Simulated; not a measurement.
Input and command of a calculation (plane waves; scalar-relativistic PAW potentials unless the input names others):

```yaml
crystal:
  lattice:
    - [-2.6389417214, 2.6389417214, 3.3656362291]
    - [2.6389417214, -2.6389417214, 3.3656362291]
    - [2.6389417214, 2.6389417214, -3.3656362291]
  atoms:
    - { symbol: Na, position: [0.75, 0.25, 0.5] }
    - { symbol: Na, position: [0.25, 0.75, 0.5] }
    - { symbol: H, position: [0.2217898666, 0.2217898666, 0.4435797332] }
    - { symbol: H, position: [0.2217898666, 0.7782101334, 0.0] }
    - { symbol: H, position: [0.7782101334, 0.7782101334, 0.5564202668] }
    - { symbol: H, position: [0.7782101334, 0.2217898666, 0.0] }
    - { symbol: Pt, position: [0.0, 0.0, 0.0] }
basis:
  ecutwfc: 420
kpoints:
  mp_grid: { grid: [8, 8, 8] }
hamiltonian:
  xc: pbe
scf:
  occupations: { method: gaussian, width: 0.15 }
  lower_state_search: light
output:
  forces: true
  eigenvalues: true
  stress: true
```

```bash
dft run input.yaml --threads 4 --pin off --max-ram 9216MiB --backend cpu --events-out ev --progress --plain --runs-dir out
```

Abridged log:
```
Basis set: ecut = 420 eV, 1819 PW (Γ), exchange–correlation on 72×72×72 points (8 copies of the dense FFT grid, shifted against one another)
Bands: 27, of which v1, the nominal top of the filled ones, is band 20 counted from 1 (19 counted from 0)
Symmetry: 16 space group operations
k-points: 59 of 512
SCF iter   1: F=—  HF=-15561.938998 eV  |F-HF|=—  |Δ(HF+E_count)|=         —  Δρ=1.12e-3  dr2=9.55e-4  ethr=1.77e-3  ⟨swp⟩=5.4  Hψ=6583  notcnv=0  defer=4
SCF iter   2: F=—  HF=-15561.940426 eV  |F-HF|=—  |Δ(HF+E_count)|=   1.43e-3  Δρ=7.91e-4  dr2=7.69e-4  ethr=2.39e-6  ⟨swp⟩=2.4  Hψ=3238  notcnv=0  defer=4
SCF iter   3: F=—  HF=-15561.940315 eV  |F-HF|=—  |Δ(HF+E_count)|=   1.11e-4  Δρ=3.67e-4  dr2=3.33e-5  ethr=1.92e-6  ⟨swp⟩=2.0  Hψ=1920  notcnv=0
automatic band count: iteration 3 solves 26 bands in place of 27: the levels show a gap, and the empty bands left out lie too high to hold charge; the band table lists the bands solved (type scf.n_extra_bands for more)
SCF iter   4: F=—  HF=-15561.940488 eV  |F-HF|=—  |Δ(HF+E_count)|=   1.73e-4  Δρ=7.62e-5  dr2=1.84e-6  ethr=8.33e-8  ⟨swp⟩=2.0  Hψ=1923  notcnv=0
SCF iter   5: F=—  HF=-15561.940496 eV  |F-HF|=—  |Δ(HF+E_count)|=   8.45e-6  Δρ=1.62e-5  dr2=1.40e-7  ethr=4.59e-9  ⟨swp⟩=2.0  Hψ=1923  notcnv=0
SCF iter   6: F=-15561.940497 eV  HF=-15561.940497 eV  |F-HF|=1.27e-8  |Δ(HF+E_count)|=   1.84e-7  Δρ=3.11e-6  dr2=4.01e-9  ethr=2.50e-10  ⟨swp⟩=7.3  Hψ=6131  notcnv=0
SCF 1 converged in 6 iterations: F = -15561.940497 eV  dr2 = 4.01e-9
SCF converged after 6 iterations
Free energy (F): -15561.940497 eV
Harris-Foulkes:  -15561.940497 eV  (|F-HF|=1.27e-8)
Internal energy: -15561.940497 eV  (E = F + TS)
E sigma→0 (E₀):  -15561.940497 eV
Fermi energy:    3.858133 eV
--- Forces (eV/Å), atoms counted from 1 ---
  atom   1  Na     0.00000000     0.00000000     0.00000000
  atom   2  Na     0.00000000     0.00000000     0.00000000
  atom   3  H      0.00006601     0.00006601     0.00000000
  atom   4  H     -0.00006601     0.00006601     0.00000000
  atom   5  H     -0.00006601    -0.00006601     0.00000000
  atom   6  H      0.00006601    -0.00006601     0.00000000
  atom   7  Pt     0.00000000     0.00000000     0.00000000
--- Stress (GPa, compression-positive) ---
        0.001034       0.000000       0.000000
        0.000000       0.001034       0.000000
        0.000000       0.000000      -0.001129
  P = ⅓ Tr σ = 0.0003 GPa (0.003 kbar)
```

Apart from outputs, empty bands and the relaxation, which only the reference makes, the input differs from a reference run on usual settings in scf.occupations.width: 0.02 → 0.15; scf.lower_state_search: not typed → "light". The reference, at the same geometry, ended its own course with pressure 0.00 GPa, largest force 0.000 eV/Å, gap on the mesh 2.15 eV. This run converged in 6 SCF iterations with an energy at zero smearing within 0.01 meV/atom of the reference's, pressure 0.00 GPa, largest force 0.000 eV/Å, gap on the mesh 2.15 eV.

Time: 1.8 s on 4 threads of Intel(R) Xeon(R) Platinum 8259CL CPU @ 2.50GHz (Skylake/Cascade Lake), on a shared host, peak memory 0.52 GiB.